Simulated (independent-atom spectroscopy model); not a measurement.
Simulated survey. Each area is atoms × Dirac-Hartree-Slater cross section × dipole angular factor (unpolarised light) × TPP-2M mean free path, with flat transmission and tabulated elemental binding energies, so there are no chemical shifts. The TPP-2M gap parameter is set to 0, which shortens the paths if the solid is an insulator. Listed are full shells bound by more than 14 eV, with kinetic energy above 150 eV and area above 1 % of the strongest (a doublet is listed only if both partners pass the cuts on binding and kinetic energy, and then whole if its stronger partner passes 1 %); Auger lines and the 2s levels of N, O and F are left out, and shallow levels are bands in real solids. Conditions: photon energy 1486.7 eV, 54.7° between source and analyser; density 3.314 g/cm³.

Question: Every element of the compound shows at least one peak. Which elements are present, and in what ratio?

```
binding energy (eV)  relative intensity
               18.3                 4.5
               34.8                 3.6
               75.1                19.9
               77.3                10.4
              122.5                11.4
              294.6                27.9
              297.3                14.3
              378.6                23.5
              532.0                26.3
              932.7               100.0
              952.3                50.3
             1096.7                26.4
```

In this model the signal per atom, relative to the largest, is 0.279 for the peak at 294.6, 1.00 for the peak at 932.7, 0.263 for the peak at 532.0.

Answer: KCuO. Assignments: 18.3 K 3p, 34.8 K 3s, 75.1 Cu 3p3/2, 77.3 Cu 3p1/2, 122.5 Cu 3s, 294.6 K 2p3/2, 297.3 K 2p1/2, 378.6 K 2s, 532.0 O 1s, 932.7 Cu 2p3/2, 952.3 Cu 2p1/2, 1096.7 Cu 2s. Intensity over signal per atom gives K 27.9/0.279 ≈ 100, Cu 100.0/1.00 ≈ 100, O 26.3/0.263 ≈ 100, in the ratio 1 : 1 : 1.
